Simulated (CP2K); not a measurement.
AsRu:

```
Ru As
1.0
     5.73150    0.00000    0.00000
     0.00000    3.34278    0.00000
     0.00000    0.00000    6.36869
Ru As
4 4
Direct
  0.00543 0.75000 0.20446
  0.99457 0.25000 0.79554
  0.50543 0.75000 0.29554
  0.49457 0.25000 0.70446
  0.80378 0.75000 0.56990
  0.19622 0.25000 0.43010
  0.30378 0.75000 0.93010
  0.69622 0.25000 0.06990
```

The cell is a database's computed one.

```yaml
Program: CP2K 2026.2
Task: single point
Functional: PBEsol
Potentials_or_basis: POTENTIAL_UZH Ru GTH-PBE-q16, As GTH-PBE-q5; TZVP-MOLOPT-PBE-GTH basis
Density_cutoff: 6123 eV
k_mesh: 5 × 8 × 4
Occupations: fermi-dirac, width 0.05 eV
Spin: no spin polarisation
```

On this cell: pressure 0.7 GPa; largest force 0.261 eV/Å; band gap on the k mesh none (metal or under the smearing width).

The same run follows on a disturbed copy (atoms moved at random, drawn with an rms of 0.05 Å):

```
Ru As
1.0
     5.73150    0.00000    0.00000
     0.00000    3.34278    0.00000
     0.00000    0.00000    6.36869
Ru As
4 4
Direct
  0.00460 0.75250 0.20949
  0.99430 0.26375 0.79955
  0.50825 0.73969 0.29705
  0.49796 0.25331 0.70422
  0.80028 0.75546 0.56509
  0.18851 0.25664 0.42780
  0.30081 0.74201 0.92606
  0.70347 0.24321 0.06651
```

**Question.** What changes?

**Answer.** The energy (extrapolated to zero smearing) moves by +13.1 meV/atom; pressure 1.3 GPa; largest force 0.948 eV/Å; band gap on the k mesh none (metal or under the smearing width).

Forces on the atoms (eV/Å):
```
Ru   0.058  0.054 -0.773
Ru   0.450 -0.300 -0.361
Ru  -0.636  0.151 -0.344
Ru  -0.287 -0.237 -0.462
As   0.320  0.026  0.584
As   0.772 -0.229  0.501
As   0.149  0.438  0.419
As  -0.828  0.096  0.437
```

Stress tensor (GPa, compression positive):
```
 0.94 -0.26 -0.27
-0.26  0.58  0.09
-0.27  0.09  2.39
```

Caveats: the potentials were made for another functional, which shifts forces and pressure; the basis of atomic orbitals isn't converged, which shifts pressures, moduli and gaps.

Of two timed runs behind this (PBEsol single point; inputs of 8 atoms), the shorter needed 49 s of wall time and the longer 85 s, on 3 MPI ranks of Arm Neoverse V2. Launch command: `OMP_NUM_THREADS=1 mpirun -n 3 cp2k.psmp -i asru_scf.inp -o asru_scf.out`. The hosts were shared, so the times are rough.
